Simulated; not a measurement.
# Pb: the effect of target pressure

Crystal: Pb.

```
Pb
1.0
     0.01933    2.46287    2.45281
     2.50286   -0.00675    2.47889
     2.48132    2.46742    0.01479
Pb
1
Direct
  0.00000 0.00000 0.00000
```

The cell isn't the ideal one: cell sheared at random, sigma 0.01, atoms nudged by 0.01 Å.

Alike in all runs:

```yaml
Program: an electronic-structure code
Task: relaxation of cell and atoms
Functional: r2SCAN
Potentials_or_basis: built-in PAW
Cutoff: "500 eV (not typed: the program's choice for these potentials)"
k_mesh: 9 × 9 × 9
Occupations: fermi-dirac, width 0.05 eV
Spin: no spin polarisation
```

Each run relaxes the cell or the atoms first.

Question: One run gave: relaxed volume 26.64 Å³/atom. Which target pressure did it use?
A. 20 GPa
B. 10 GPa
C. 2 GPa
D. 30 GPa
E. 0 GPa

Answer: B.

```csv
target pressure,relaxed volume (Å³/atom)
0 GPa,31.04
2 GPa,29.83
5 GPa,28.41
10 GPa,26.64
20 GPa,24.29
30 GPa,22.72
```

Caveats: the plane-wave basis is chosen anew once the cell has moved, so the energies of steps on either side of that aren't comparable; the PAW data sets come from PBE, with cores solved anew for the run's functional, which leaves a small shift of forces and pressure; the volume moved by over 15 % (some runs).

Cost: 6 timed runs behind this (r2SCAN cell relaxation) needed 43 s to 1.8 min of wall time each (median 53 s), on 2 threads of Arm Neoverse V2. Launch command: `dft run input.yaml --threads 2 --pin off --max-ram 5632MiB --backend cpu --events-out ev --progress --plain --runs-dir out`. The hosts were shared, and the program was a development build.
